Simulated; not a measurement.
LiMg: what symmetry allows forces and stress to be

```
Li Mg
1.0
     3.41533    0.00000    0.00000
     0.00000    3.41533    0.00000
     0.00000    0.00000    3.41533
Li Mg
1 1
Direct
  0.00000 0.00000 0.00000
  0.50000 0.54392 0.50000
```

Computed with DFT PBE, scalar-relativistic, plane waves, PAW.

Settings: cutoff 420 eV, Γ-centred mesh 10×10×10 on the computed 2-atom cell, Gaussian smearing of 0.10 eV; no spin polarisation.

This distorted cell has space group P4mm, with 8 operations.

**Question.** Without a calculation: in which directions can each atom feel a force?

**Answer.** A force must be left unchanged by every operation that keeps its atom in place, so it lies in the space that those operations leave fixed. Atoms that the group maps onto each other feel forces of one size.
```tsv
atom	site symmetry	operations at the site	equivalent to atom	allowed force (Cartesian)
Li1	4mm	8	1	along (0.00, 1.00, 0.00)
Mg2	4mm	8	2	along (0.00, 1.00, 0.00)
```

That leaves 2 independent force components of 6, tied by 1 condition that the forces sum to zero, so 1 remains. A relaxation in this cell that keeps the symmetry moves the atoms in these directions alone.

**Question.** And the stress tensor?

**Answer.** It must be invariant under the point group, which leaves 2 independent components: yz, xz, xy vanish; xx = zz.

**Question.** Do the computed values obey this?

**Answer.** Yes. Forces (eV/Å):
```
Li1  0.000  0.306  0.000
Mg2  0.000 -0.306  0.000
```

Stress (GPa, compression positive, xx yy zz yz xz xy): 0.58 0.31 0.58 0.00 0.00 0.00. The program imposes the same operations on density, forces and stress, so this confirms the analysis and is no independent test of the calculation.

Timing: the PBE single point behind this (2 atoms in its input) took 6.2 s of wall time on one thread (processor not recorded). The program was a development build.
